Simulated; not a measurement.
What moves the field gradients of ZrO2?

Cell of run 1: a Materials Project structure (computed, not necessarily an observed phase), taken as it stands.

```cif
data_ZrO2
_symmetry_space_group_name_H-M 'Pnma'
_symmetry_Int_Tables_number 62
_cell_length_a 10.3739
_cell_length_b 3.4749
_cell_length_c 3.7929
_cell_angle_alpha 90.000
_cell_angle_beta 90.000
_cell_angle_gamma 90.000
loop_
_atom_site_label
_atom_site_type_symbol
_atom_site_symmetry_multiplicity
_atom_site_Wyckoff_symbol
_atom_site_fract_x
_atom_site_fract_y
_atom_site_fract_z
Zr Zr 4 c 0.8807 0.7500 0.7499
O5 O 4 c 0.2156 0.7500 0.4013
O7 O 4 c 0.4735 0.7500 0.2599
```

One atom of each set is listed.

All runs are DFT with the program (plane waves and PAW, scalar-relativistic unless spin–orbit coupling is named, Γ-centred meshes, Fermi–Dirac smearing where given) in this cell.

Run 1: PBE, gradients read without the response of the cores, atoms as given; 420 eV, 3×7×6 k-points, smearing 0.02 eV.
Run 2: r2SCAN, gradients read without the response of the cores, atoms as given; 500 eV, 3×7×6 k-points, smearing 0.02 eV.
Run 3: PBE with spin–orbit coupling, gradients read without the response of the cores, atoms as given; 420 eV, 3×7×6 k-points, smearing 0.02 eV.

```csv
run,Zr V_zz (η),O5 V_zz (η),O7 V_zz (η)
1,2.92 (0.33),-2.61 (0.82),-0.56 (0.32)
2,?,?,?
3,2.92 (0.33),-2.61 (0.82),-0.56 (0.32)
```

V_zz in 10²¹ V/m².

(1) Estimate the row of run 2.

Results:

(1) Zr: 3.00 (0.31); O5: -2.74 (0.77); O7: -0.58 (0.23). It lies nearest to run 1, from whose tensors on these sites it differs by 0.14 at most (largest principal value of the difference, on Zr). Taken one at a time, the functional (r2SCAN with its higher cutoff) moves the tensors on these sites by up to 0.14 (largest principal value of the change, on Zr), spin–orbit coupling by 0.01.

Run times: 3 timed runs behind this (inputs of 12 atoms) took 12 to 89 s of wall time each, on one thread of AMD EPYC 9R14 (Zen 4). Launch command: `dft run input.yaml --threads 1 --pin off --max-ram 3072MiB --backend cpu --events-out ev --progress --plain --runs-dir out`. The hosts were shared with other jobs. The program was a development build.
